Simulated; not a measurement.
**Li7Br3O2: levels and charges under dearer methods**

A database entry relaxed whole under r2SCAN at zero pressure (I4/mmm, No. 139):

```
Li Br O
1.0
    -1.96575    1.96575   10.80759
     1.96575   -1.96575   10.80759
     1.96575    1.96575  -10.80759
Li Br O
7 3 2
Direct
  0.59230 0.09230 0.50000
  0.09230 0.59230 0.50000
  0.40770 0.90770 0.50000
  0.90770 0.40770 0.50000
  0.00000 0.00000 0.00000
  0.17854 0.17854 0.00000
  0.82146 0.82146 0.00000
  0.31196 0.31196 0.00000
  0.68804 0.68804 0.00000
  0.50000 0.50000 0.00000
  0.09124 0.09124 0.00000
  0.90876 0.90876 0.00000
```

Its volume is 13.92 Å³ an atom, -5.0 % against the entry's 14.66, a cell as deposited in COD (1989).

Single points on this cell with plane-wave PAW DFT (r2SCAN 500 eV, hybrids 420 eV; fermi-dirac occupations of width 0.020 eV; no moments): r2SCAN on a 8×8×8 Γ-centred mesh; HSE06 on a 4×4×4 Γ-centred mesh; PBE0 on a 4×4×4 Γ-centred mesh.

Question: What does each level give for gap and charges?

Answer: The runs give:

```
 level  gap (eV), or kind  pressure (GPa)  Bader charge of Li (e)  Bader charge of Br (e)  Bader charge of O (e)
r2SCAN               5.28             0.0                   +0.89                   -0.93                  -1.74
 HSE06               5.93            -0.2                   +0.89                   -0.92                  -1.73
  PBE0               6.64            -0.2                   +0.89                   -0.92                  -1.74
```

Under r2SCAN the gap is 5.28 eV, over mesh and band path. HSE06 moves it by +0.65 eV and PBE0 by +1.36 eV; PBE0 keeps its exact exchange at long range, which widens the gap over HSE06's by 0.71 eV on their common mesh.

Caveats: the relaxation kept the start's symmetry; HSE06 is read on its mesh and at the zone's corners, PBE0 on its mesh alone; the relaxed cell lies far from the entry, by an error of the functional or of the entry; hybrid pressures are good to a few tenths of a GPa; no spin-orbit coupling, which narrows gaps of heavier elements; pressure is positive in compression.

Time and hardware: 4 timed runs behind this (inputs of 12 atoms) took 56 s to 5.5 min of wall time each, on 4 threads of Intel Xeon Platinum 8488C (Sapphire Rapids). Launch command: `dft run input.yaml --threads 4 --pin off --max-ram 10240MiB --backend cpu --events-out ev --progress --plain --runs-dir out`. The hosts were shared with other jobs. The program was a development build.
